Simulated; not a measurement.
**ZnPd: single points about a listed cell**

Aim: see how energy, forces, stress and gap of ZnPd answer to moves of single atoms, random distortions, swapped elements, distortions that keep the symmetry. Nothing is relaxed unless a step says so.

Method: DFT PBE, scalar-relativistic, plane waves, PAW.

1 further run of the same task is left out (set aside as unsound or not needed).

## (1) The structure to begin with

The structure is tetragonal, space group P4/mmm (No. 123). The conventional cell has a = 2.899 Å, b = 2.899 Å, c = 3.346 Å, α = 90.00°, β = 90.00°, γ = 90.00°. Zn (site symmetry 4/mmm) is surrounded by 8 Pd at 2.65 Å and 4 Zn at 2.90 Å. Around Pd (site symmetry 4/mmm) lie 8 Zn at 2.65 Å and 4 Pd at 2.90 Å.

Coordinates:

```cif
data_structure
_symmetry_space_group_name_H-M 'P4/mmm'
_symmetry_Int_Tables_number 123
_cell_length_a 2.8991
_cell_length_b 2.8991
_cell_length_c 3.3460
_cell_angle_alpha 90.000
_cell_angle_beta 90.000
_cell_angle_gamma 90.000
_cell_volume 28.12
loop_
_atom_site_label
_atom_site_type_symbol
_atom_site_symmetry_multiplicity
_atom_site_Wyckoff_symbol
_atom_site_fract_x
_atom_site_fract_y
_atom_site_fract_z
_atom_site_occupancy
Zn1 Zn 1 d 0.50000 0.50000 0.50000 1
Pd1 Pd 1 a 0.00000 0.00000 0.00000 1
```

The structure comes from the Crystallography Open Database.

## (2) A single atom displaced

Against the listed cell: atom 2 (Pd) moved by 0.05 Å.

The input, input.yaml:

```yaml
crystal:
  lattice:
    - [2.8991378029, 0.0, 0.0]
    - [0.0, 2.8991378029, 0.0]
    - [0.0, 0.0, 3.346]
  atoms:
    - { symbol: Zn, position: [0.5, 0.5, 0.5] }
    - { symbol: Pd, position: [0.0020316385, 0.0143042528, 0.0049193066] }
basis:
  ecutwfc: 420
kpoints:
  mp_grid: { grid: [12, 12, 12] }
hamiltonian:
  xc: pbe
scf:
  occupations: { method: gaussian, width: 0.1 }
output:
  forces: true
  stress: true
  eigenvalues: true
```

The run is started by

```sh
$ dft run input.yaml --threads 1 --pin off --max-ram 1331MiB --backend cpu --events-out ev --progress --plain --runs-dir out
```

Log, shortened:

```text
Warning: RAYON_NUM_THREADS=1 ignored (pool sized by the plan → 1); use --threads N
[...]
Pseudopotentials: kind: paw
Pseudopotential: Zn, paw, valence charge 12, recommended cutoff 420 eV (normal), Zn.paw
Pseudopotential: Pd, paw, valence charge 18, recommended cutoff 420 eV (normal), Pd.paw
Functional definition: PBE
[...]
Crystal: 2 atoms, lattice volume = 28.123 Å³
Basis set: ecut = 420 eV, 543 PW (Γ), exchange–correlation on 40×40×48 points (8 copies of the dense FFT grid, shifted against one another)
Bands: 19, of which v1, the nominal top of the filled ones, is band 15 counted from 1 (14 counted from 0)
Symmetry: 1 space group operations
Space group: P1 (ITA 1), of the structure as read, at distance tolerance 3.0e-5 Å
k-points: 868 of 1728 (time reversal used)
[...]
SCF iter   1: F=—  HF=-10292.995547 eV  |F-HF|=—  |Δ(HF+E_count)|=         —  Δρ=3.32e-3  dr2=2.36e-3  ethr=1.77e-3  ⟨swp⟩=5.2  Hψ=79422  notcnv=0
[...]
SCF iter   6: F=-10292.995472 eV  HF=-10292.995472 eV  |F-HF|=2.20e-10  |Δ(HF+E_count)|=   8.57e-8  Δρ=3.57e-6  dr2=1.33e-9  ethr=3.25e-10  ⟨swp⟩=3.2  Hψ=63399  notcnv=0
[...]
SCF converged after 6 iterations
Free energy (F): -10292.995472 eV
[...]
E sigma→0 (E₀):  -10292.994364 eV
Entropy (-TS):   -0.002218 eV (-1.109 meV/atom)
Fermi energy:    16.739604 eV
[...]
--- Forces (eV/Å), atoms counted from 1 ---
  atom   1  Zn     0.02798399     0.19577684     0.10767725
  atom   2  Pd    -0.02798357    -0.19576632    -0.10767332
[...]
--- Stress (GPa, compression-positive) ---
        3.848729       0.020900       0.013200
        0.020900       3.767958       0.092304
        0.013200       0.092304       4.275188
  P = ⅓ Tr σ = 3.9640 GPa (39.640 kbar)
--- Band table (eV; the first three rows and the last of 868) ---
  k-point 0: bands = ["-67.9562", "-33.7007", "-33.6314", "-33.6308", "7.2644", "9.0345", "9.0452", "9.7262", "9.7285", "9.8904", "12.5901", "12.9702", "14.7707", "14.7729", "15.0820", "20.5206", "24.8389", "24.8495", "27.1599"]
[...]
```

Run time: 42 s. Hardware: 1 thread of an Arm CPU, shared host; peak memory 0.72 GiB.

## (3) A random distortion, cell strained

Against the listed cell: strain xx, yy, zz, yz, xz, xy = +5.0, +5.2, +4.3, -0.3, +0.3, -0.1 %; atoms moved by 0.25 Å root mean square, at most 0.25 Å.

The input, input.yaml:

```yaml
crystal:
  lattice:
    - [3.0453993051, -0.0023483016, 0.0082625427]
    - [-0.0023483016, 3.0484433997, -0.0074797755]
    - [0.0095361, -0.00863268, 3.49148408]
  atoms:
    - { symbol: Zn, position: [0.4698669032, 0.4374227745, 0.5442857143] }
    - { symbol: Pd, position: [0.0301330968, 0.0625772255, -0.0442857143] }
basis:
  ecutwfc: 420
kpoints:
  mp_grid: { grid: [12, 12, 10] }
hamiltonian:
  xc: pbe
scf:
  occupations: { method: gaussian, width: 0.1 }
output:
  forces: true
  stress: true
  eigenvalues: true
```

The run is started by

```sh
$ dft run input.yaml --threads 1 --pin off --max-ram 1331MiB --backend cpu --events-out ev --progress --plain --runs-dir out
```

Log, shortened:

```text
Warning: RAYON_NUM_THREADS=1 ignored (pool sized by the plan → 1); use --threads N
[...]
Pseudopotentials: kind: paw
Pseudopotential: Zn, paw, valence charge 12, recommended cutoff 420 eV (normal), Zn.paw
Pseudopotential: Pd, paw, valence charge 18, recommended cutoff 420 eV (normal), Pd.paw
Functional definition: PBE
[...]
Crystal: 2 atoms, lattice volume = 32.414 Å³
Basis set: ecut = 420 eV, 635 PW (Γ), exchange–correlation on 48×48×48 points (8 copies of the dense FFT grid, shifted against one another)
Bands: 19, of which v1, the nominal top of the filled ones, is band 15 counted from 1 (14 counted from 0)
Symmetry: 1 space group operations
Space group: P1 (ITA 1), of the structure as read, at distance tolerance 3.2e-5 Å
k-points: 724 of 1440 (time reversal used)
[...]
SCF iter   1: F=—  HF=-10292.348534 eV  |F-HF|=—  |Δ(HF+E_count)|=         —  Δρ=3.66e-3  dr2=1.69e-3  ethr=1.77e-3  ⟨swp⟩=5.1  Hψ=64319  notcnv=0
[...]
SCF iter   6: F=-10292.349089 eV  HF=-10292.349089 eV  |F-HF|=8.47e-9  |Δ(HF+E_count)|=   2.79e-8  Δρ=1.25e-5  dr2=2.99e-8  ethr=3.33e-10  ⟨swp⟩=5.1  Hψ=60449  notcnv=0
[...]
SCF converged after 6 iterations
Free energy (F): -10292.349089 eV
[...]
E sigma→0 (E₀):  -10292.347373 eV
Entropy (-TS):   -0.003432 eV (-1.716 meV/atom)
Fermi energy:    13.875669 eV
[...]
--- Forces (eV/Å), atoms counted from 1 ---
  atom   1  Zn     1.16269584     1.58429571    -1.89946722
  atom   2  Pd    -1.16267980    -1.58428551     1.89928589
[...]
--- Stress (GPa, compression-positive) ---
        0.606022       5.423038      -7.027168
        5.423037      -3.268828      -9.629203
       -7.027168      -9.629203       2.388048
  P = ⅓ Tr σ = -0.0916 GPa (-0.916 kbar)
--- Band table (eV; the first three rows and the last of 724) ---
  k-point 0: bands = ["-70.5096", "-36.3062", "-36.2170", "-36.1813", "5.4612", "6.5251", "6.6284", "6.8931", "7.1194", "7.2182", "10.1598", "10.4005", "11.9289", "11.9860", "12.2301", "18.1221", "21.6067", "22.0625", "22.6822"]
[...]
```

Wall time 42 s (1 thread of an Arm CPU, shared host); peak memory 0.69 GiB.

Sizes of the forces (eV/Å): Zn1 2.73, Pd2 2.73.

## (4) One element swapped, cell strained: Zn → Mn, first probe

The change: Mn takes all sites of Zn, and lengths are scaled by 1.039 as a first guess of the size; strain xx, yy, zz, yz, xz, xy = +3.0, +3.0, +3.0, +0.0, +0.0, +0.0 %.

The input, input.yaml:

```yaml
crystal:
  lattice:
    - [3.1028406888, 0.0, 0.0]
    - [0.0, 3.1028406888, 0.0]
    - [0.0, 0.0, 3.5811008826]
  atoms:
    - { symbol: Mn, position: [0.5, 0.5, 0.5], spin: 4.0 }
    - { symbol: Pd, position: [0.0, 0.0, 0.0] }
basis:
  ecutwfc: 420
kpoints:
  mp_grid: { grid: [6, 6, 6] }
hamiltonian:
  xc: pbe
scf:
  occupations: { method: gaussian, width: 0.1 }
  lower_state_search: "off"
output:
  forces: true
  stress: true
  eigenvalues: true
  populations: true
magnetization:
  spin_polarized: true
```

The run is started by

```sh
$ dft run input.yaml --threads 1 --pin off --max-ram 1331MiB --backend cpu --events-out ev --progress --plain --runs-dir out
```

Log, shortened:

```text
Warning: RAYON_NUM_THREADS=1 ignored (pool sized by the plan → 1); use --threads N
[...]
Pseudopotentials: kind: paw
Pseudopotential: Mn, paw, valence charge 15, recommended cutoff 420 eV (normal), Mn.paw
Pseudopotential: Pd, paw, valence charge 18, recommended cutoff 420 eV (normal), Pd.paw
Functional definition: PBE
[...]
Crystal: 2 atoms, lattice volume = 34.477 Å³
Basis set: ecut = 420 eV, 683 PW (Γ), exchange–correlation on 48×48×48 points (8 copies of the dense FFT grid, shifted against one another)
Bands: 23, of which v1, the nominal top of the filled ones, is band 17 counted from 1 (16 counted from 0)
Symmetry: 16 space group operations
Space group: P4/mmm (ITA 123), of the structure as read, at distance tolerance 3.3e-5 Å
Magnetic group: BNS 123.339 (UNI 999), of the structure as read, at distance tolerance 3.3e-5 Å
k-points: 40 of 216
[...]
Starting moments: Σ|m| = 4 μB on 1 of 2 sites
[...]
Absolute magnetization: 4.6530 μB (∫|ρ↑−ρ↓|, with the PAW one-centre terms)
Spin contamination: 0.0924 ħ² per cell (⟨S²⟩ above its minimum at these occupations)
Per-site moments (μB) at R_I (Å): [(4.13147330124532, 1.1681750234461619), (0.3232584181777138, 1.1681750234461619)]
Free energy (F): -10871.806026 eV
[...]
E sigma→0 (E₀):  -10871.802097 eV
Entropy (-TS):   -0.007857 eV (-3.929 meV/atom)
Fermi energy:    14.549540 eV
[...]
--- Forces (eV/Å), atoms counted from 1 ---
  atom   1  Mn     0.00000000    -0.00000000    -0.00000000
  atom   2  Pd    -0.00000000     0.00000000     0.00000000
[...]
--- Stress (GPa, compression-positive) ---
      -11.628452      -0.000000      -0.000000
       -0.000000     -11.628452      -0.000000
       -0.000000      -0.000000     -13.635429
  P = ⅓ Tr σ = -12.2974 GPa (-122.974 kbar)
--- Band table (eV; the first three rows and the last of 80) ---
[... band rows left out ...]
[...]
--- Löwdin populations: 2 sites ---
  site symbol       q [e]    m [muB]
     0     Mn     14.8581     4.3195
     1     Pd     17.4627     0.2997
  spilling = 0.020584 (of n_electrons = 33.000000)
```

Run time: 6 s. Hardware: 1 thread of an Arm CPU, shared host; peak memory 0.31 GiB.

Site by site:

```csv
atom,moment in the atom's sphere (μB),Löwdin electrons
Mn1,4.13,14.86
Pd2,0.32,17.46
```

The Löwdin counts miss 0.68 of the 33 electrons, which the atomic orbitals do not span, so they are no charges.

## (5) One element swapped, cell strained: Zn → Mn

The input, input.yaml:

```yaml
crystal:
  lattice:
    - [3.1028406888, 0.0, 0.0]
    - [0.0, 3.1028406888, 0.0]
    - [0.0, 0.0, 3.5811008826]
  atoms:
    - { symbol: Mn, position: [0.5, 0.5, 0.5], spin: 4.54 }
    - { symbol: Pd, position: [0.0, 0.0, 0.0], spin: 0.36 }
basis:
  ecutwfc: 420
kpoints:
  mp_grid: { grid: [14, 14, 12] }
hamiltonian:
  xc: pbe
scf:
  occupations: { method: gaussian, width: 0.1 }
output:
  forces: true
  stress: true
  eigenvalues: true
  populations: true
magnetization:
  spin_polarized: true
```

The run is started by

```sh
$ dft run input.yaml --threads 1 --pin off --max-ram 1331MiB --backend cpu --events-out ev --progress --plain --runs-dir out
```

Log, shortened:

```text
Warning: RAYON_NUM_THREADS=1 ignored (pool sized by the plan → 1); use --threads N
[...]
Pseudopotentials: kind: paw
Pseudopotential: Mn, paw, valence charge 15, recommended cutoff 420 eV (normal), Mn.paw
Pseudopotential: Pd, paw, valence charge 18, recommended cutoff 420 eV (normal), Pd.paw
Functional definition: PBE
[...]
Crystal: 2 atoms, lattice volume = 34.477 Å³
Basis set: ecut = 420 eV, 683 PW (Γ), exchange–correlation on 48×48×48 points (8 copies of the dense FFT grid, shifted against one another)
Bands: 23, of which v1, the nominal top of the filled ones, is band 17 counted from 1 (16 counted from 0)
Symmetry: 16 space group operations
Space group: P4/mmm (ITA 123), of the structure as read, at distance tolerance 3.3e-5 Å
Magnetic group: BNS 123.339 (UNI 999), of the structure as read, at distance tolerance 3.3e-5 Å
k-points: 252 of 2352
[...]
Starting moments: Σ|m| = 4.9 μB on 2 of 2 sites
[...]
Absolute magnetization: 4.6477 μB (∫|ρ↑−ρ↓|, with the PAW one-centre terms)
Spin contamination: 0.0902 ħ² per cell (⟨S²⟩ above its minimum at these occupations)
Per-site moments (μB) at R_I (Å): [(4.134641640808148, 1.1681750234461619), (0.31320403848856004, 1.1681750234461619)]
Free energy (F): -10871.841710 eV
[...]
E sigma→0 (E₀):  -10871.839257 eV
Entropy (-TS):   -0.004905 eV (-2.453 meV/atom)
Fermi energy:    14.534703 eV
[...]
--- Forces (eV/Å), atoms counted from 1 ---
  atom   1  Mn     0.00000000    -0.00000000    -0.00000000
  atom   2  Pd    -0.00000000     0.00000000     0.00000000
[...]
--- Stress (GPa, compression-positive) ---
      -11.883489      -0.000000      -0.000000
       -0.000000     -11.883489      -0.000000
       -0.000000      -0.000000     -13.104833
  P = ⅓ Tr σ = -12.2906 GPa (-122.906 kbar)
--- Band table (eV; the first three rows and the last of 504) ---
[... band rows left out ...]
[...]
--- Löwdin populations: 2 sites ---
  site symbol       q [e]    m [muB]
     0     Mn     14.8584     4.3313
     1     Pd     17.4660     0.2968
  spilling = 0.020474 (of n_electrons = 33.000000)
```

Wall time 37 s (1 thread of an Arm CPU, shared host); peak memory 0.54 GiB.

By site:

```csv
atom,moment in the atom's sphere (μB),Löwdin electrons
Mn1,4.13,14.86
Pd2,0.31,17.47
```

The Löwdin counts miss 0.68 of the 33 electrons, which the atomic orbitals do not span, so they are no charges.

## (6) One atom moved

The change: atom 1 (Zn) moved by 0.05 Å.

The input, input.yaml:

```yaml
crystal:
  lattice:
    - [2.8991378029, 0.0, 0.0]
    - [0.0, 2.8991378029, 0.0]
    - [0.0, 0.0, 3.346]
  atoms:
    - { symbol: Zn, position: [0.490328159, 0.4924184356, 0.50821578] }
    - { symbol: Pd, position: [0.0, 0.0, 0.0] }
basis:
  ecutwfc: 420
kpoints:
  mp_grid: { grid: [12, 12, 12] }
hamiltonian:
  xc: pbe
scf:
  occupations: { method: gaussian, width: 0.1 }
output:
  forces: true
  stress: true
  eigenvalues: true
  populations: true
```

The run is started by

```sh
$ dft run input.yaml --threads 1 --pin off --max-ram 1331MiB --backend cpu --events-out ev --progress --plain --runs-dir out
```

Log, shortened:

```text
Warning: RAYON_NUM_THREADS=1 ignored (pool sized by the plan → 1); use --threads N
[...]
Pseudopotentials: kind: paw
Pseudopotential: Zn, paw, valence charge 12, recommended cutoff 420 eV (normal), Zn.paw
Pseudopotential: Pd, paw, valence charge 18, recommended cutoff 420 eV (normal), Pd.paw
Functional definition: PBE
[...]
Crystal: 2 atoms, lattice volume = 28.123 Å³
Basis set: ecut = 420 eV, 543 PW (Γ), exchange–correlation on 40×40×48 points (8 copies of the dense FFT grid, shifted against one another)
Bands: 19, of which v1, the nominal top of the filled ones, is band 15 counted from 1 (14 counted from 0)
Symmetry: 1 space group operations
Space group: P1 (ITA 1), of the structure as read, at distance tolerance 3.0e-5 Å
k-points: 868 of 1728 (time reversal used)
[...]
SCF converged after 6 iterations
Free energy (F): -10292.995032 eV
[...]
E sigma→0 (E₀):  -10292.993924 eV
Entropy (-TS):   -0.002216 eV (-1.108 meV/atom)
Fermi energy:    16.739687 eV
[...]
--- Forces (eV/Å), atoms counted from 1 ---
  atom   1  Zn     0.13295946     0.10434407    -0.17952772
  atom   2  Pd    -0.13295258    -0.10433860     0.17951963
[...]
--- Stress (GPa, compression-positive) ---
        3.827656       0.052900      -0.104456
        0.052900       3.842231      -0.081982
       -0.104456      -0.081982       4.257836
  P = ⅓ Tr σ = 3.9759 GPa (39.759 kbar)
--- Band table (eV; the first three rows and the last of 868) ---
  k-point 0: bands = ["-67.9563", "-33.7005", "-33.6315", "-33.6311", "7.2644", "9.0340", "9.0453", "9.7265", "9.7285", "9.8900", "12.5907", "12.9695", "14.7712", "14.7721", "15.0819", "20.5233", "24.8419", "24.8439", "27.1564"]
[...]
--- Löwdin populations: 2 sites ---
  site symbol       q [e]
     0     Zn     11.4753
     1     Pd     17.6406
  spilling = 0.029469 (of n_electrons = 30.000000)
```

Run time: 52 s. Hardware: 1 thread of an Arm CPU, shared host; peak memory 0.69 GiB.

Site by site:

```csv
atom,Löwdin electrons
Zn1,11.48
Pd2,17.64
```

The Löwdin counts miss 0.88 of the 30 electrons, which the atomic orbitals do not span, so they are no charges.

## (7) One atom moved

The change: atom 1 (Zn) moved by 0.15 Å.

input.yaml: that of step 6 with these lines changed.

```diff
@@ -6,3 +6,3 @@
   atoms:
-    - { symbol: Zn, position: [0.490328159, 0.4924184356, 0.50821578] }
+    - { symbol: Zn, position: [0.4485467714, 0.5036010706, 0.4964584579] }
     - { symbol: Pd, position: [0.0, 0.0, 0.0] }
```

The run is started by

```sh
$ dft run input.yaml --threads 1 --pin off --max-ram 1331MiB --backend cpu --events-out ev --progress --plain --runs-dir out
```

Log, shortened:

```text
Warning: RAYON_NUM_THREADS=1 ignored (pool sized by the plan → 1); use --threads N
[...]
Pseudopotentials: kind: paw
Pseudopotential: Zn, paw, valence charge 12, recommended cutoff 420 eV (normal), Zn.paw
Pseudopotential: Pd, paw, valence charge 18, recommended cutoff 420 eV (normal), Pd.paw
Functional definition: PBE
[...]
Crystal: 2 atoms, lattice volume = 28.123 Å³
Basis set: ecut = 420 eV, 543 PW (Γ), exchange–correlation on 40×40×48 points (8 copies of the dense FFT grid, shifted against one another)
Bands: 19, of which v1, the nominal top of the filled ones, is band 15 counted from 1 (14 counted from 0)
Symmetry: 1 space group operations
Space group: P1 (ITA 1), of the structure as read, at distance tolerance 3.0e-5 Å
k-points: 868 of 1728 (time reversal used)
[...]
SCF converged after 6 iterations
Free energy (F): -10292.947403 eV
[...]
E sigma→0 (E₀):  -10292.946279 eV
Entropy (-TS):   -0.002248 eV (-1.124 meV/atom)
Fermi energy:    16.742606 eV
[...]
--- Forces (eV/Å), atoms counted from 1 ---
  atom   1  Zn     0.70029097    -0.05315566     0.08367615
  atom   2  Pd    -0.70025558     0.05315155    -0.08366926
[...]
--- Stress (GPa, compression-positive) ---
        4.051392      -0.132473       0.237630
       -0.132473       5.120444      -0.018148
        0.237630      -0.018148       6.063764
  P = ⅓ Tr σ = 5.0785 GPa (50.785 kbar)
--- Band table (eV; the first three rows and the last of 868) ---
  k-point 0: bands = ["-67.9605", "-33.7102", "-33.6383", "-33.6310", "7.2664", "9.0202", "9.0520", "9.7058", "9.7348", "9.8915", "12.5609", "12.9585", "14.7421", "14.7695", "15.0683", "20.5331", "24.8469", "24.9843", "27.1693"]
[...]
--- Löwdin populations: 2 sites ---
  site symbol       q [e]
     0     Zn     11.4773
     1     Pd     17.6412
  spilling = 0.029383 (of n_electrons = 30.000000)
```

Run time: 52 s. Hardware: 1 thread of an Arm CPU, shared host; peak memory 0.69 GiB.

Per atom:

```csv
atom,Löwdin electrons
Zn1,11.48
Pd2,17.64
```

The Löwdin counts miss 0.88 of the 30 electrons, which the atomic orbitals do not span, so they are no charges.

## (8) A distortion that keeps the symmetry

The change: strain xx, yy, zz, yz, xz, xy = +4.2, +4.2, +2.7, +0.0, +0.0, +0.0 %.

The input, input.yaml:

```yaml
crystal:
  lattice:
    - [3.0220612457, 0.0, 0.0]
    - [0.0, 3.0220612457, 0.0]
    - [0.0, 0.0, 3.4376804]
  atoms:
    - { symbol: Zn, position: [0.5, 0.5, 0.5] }
    - { symbol: Pd, position: [0.0, 0.0, 0.0] }
basis:
  ecutwfc: 420
kpoints:
  mp_grid: { grid: [14, 14, 12] }
hamiltonian:
  xc: pbe
scf:
  occupations: { method: gaussian, width: 0.1 }
output:
  forces: true
  stress: true
  eigenvalues: true
  populations: true
```

The run is started by

```sh
$ dft run input.yaml --threads 1 --pin off --max-ram 1331MiB --backend cpu --events-out ev --progress --plain --runs-dir out
```

Log, shortened:

```text
Warning: RAYON_NUM_THREADS=1 ignored (pool sized by the plan → 1); use --threads N
[...]
Pseudopotentials: kind: paw
Pseudopotential: Zn, paw, valence charge 12, recommended cutoff 420 eV (normal), Zn.paw
Pseudopotential: Pd, paw, valence charge 18, recommended cutoff 420 eV (normal), Pd.paw
Functional definition: PBE
[...]
Crystal: 2 atoms, lattice volume = 31.396 Å³
Basis set: ecut = 420 eV, 611 PW (Γ), exchange–correlation on 48×48×48 points (8 copies of the dense FFT grid, shifted against one another)
Bands: 19, of which v1, the nominal top of the filled ones, is band 15 counted from 1 (14 counted from 0)
Symmetry: 16 space group operations
Space group: P4/mmm (ITA 123), of the structure as read, at distance tolerance 3.2e-5 Å
k-points: 252 of 2352
[...]
SCF iter   1: F=—  HF=-10292.921172 eV  |F-HF|=—  |Δ(HF+E_count)|=         —  Δρ=3.93e-3  dr2=3.96e-3  ethr=1.77e-3  ⟨swp⟩=5.2  Hψ=22380  notcnv=0
[...]
SCF converged after 6 iterations
Free energy (F): -10292.920989 eV
[...]
E sigma→0 (E₀):  -10292.919285 eV
Entropy (-TS):   -0.003409 eV (-1.704 meV/atom)
Fermi energy:    14.505518 eV
[...]
--- Forces (eV/Å), atoms counted from 1 ---
  atom   1  Zn     0.00000000    -0.00000000    -0.00000000
  atom   2  Pd    -0.00000000     0.00000000     0.00000000
[...]
--- Stress (GPa, compression-positive) ---
      -10.064787      -0.000000      -0.000000
       -0.000000     -10.064787      -0.000000
       -0.000000      -0.000000      -8.444405
  P = ⅓ Tr σ = -9.5247 GPa (-95.247 kbar)
--- Band table (eV; the first three rows and the last of 252) ---
  k-point 0: bands = ["-69.9173", "-35.6457", "-35.6153", "-35.6153", "5.8383", "7.1578", "7.1949", "7.6771", "7.6771", "7.7833", "10.8283", "11.1069", "12.6647", "12.6647", "12.9103", "18.3688", "21.9819", "21.9819", "24.0741"]
[...]
--- Löwdin populations: 2 sites ---
  site symbol       q [e]
     0     Zn     11.4821
     1     Pd     17.6366
  spilling = 0.029376 (of n_electrons = 30.000000)
```

It took 10 s on 1 thread of an Arm CPU, shared host; peak memory 0.39 GiB.

By site:

```csv
atom,Löwdin electrons
Zn1,11.48
Pd2,17.64
```

The Löwdin counts miss 0.88 of the 30 electrons, which the atomic orbitals do not span, so they are no charges.

## (9) Results

| step | case | energy (meV/atom) | pressure (GPa) | largest force (eV/Å) | gap on the mesh (eV) |
| --- | --- | --- | --- | --- | --- |
| 2 | a single atom displaced | +0.0 | 4.0 | 0.23 | 0.00 |
| 3 | a random distortion, cell strained | +323.5* | -0.1 | 2.73 | 0.00 |
| 5 | one element swapped, cell strained: Zn → Mn | n/a | -12.3 | 0.00 | 0.00 |
| 6 | one atom moved | +0.2 | 4.0 | 0.25 | 0.00 |
| 7 | one atom moved | +24.0 | 5.1 | 0.71 | 0.00 |
| 8 | a distortion that keeps the symmetry | +37.5* | -9.5 | 0.00 | 0.00 |

Energies are counted from step 2, with the smearing taken to zero; a star marks another k mesh, which can shift energies by itself, so starred rows don't rank against the others. Other atoms or functionals have another zero of energy (n/a). A gap of 0.00 means none on the mesh at this level.

What this shows: Among the distorted cells of the listed formula and level the largest force, 2.73 eV/Å, comes in step 3, shared by 2 atoms. The distorted cells of the listed formula and level show no gap on the mesh.
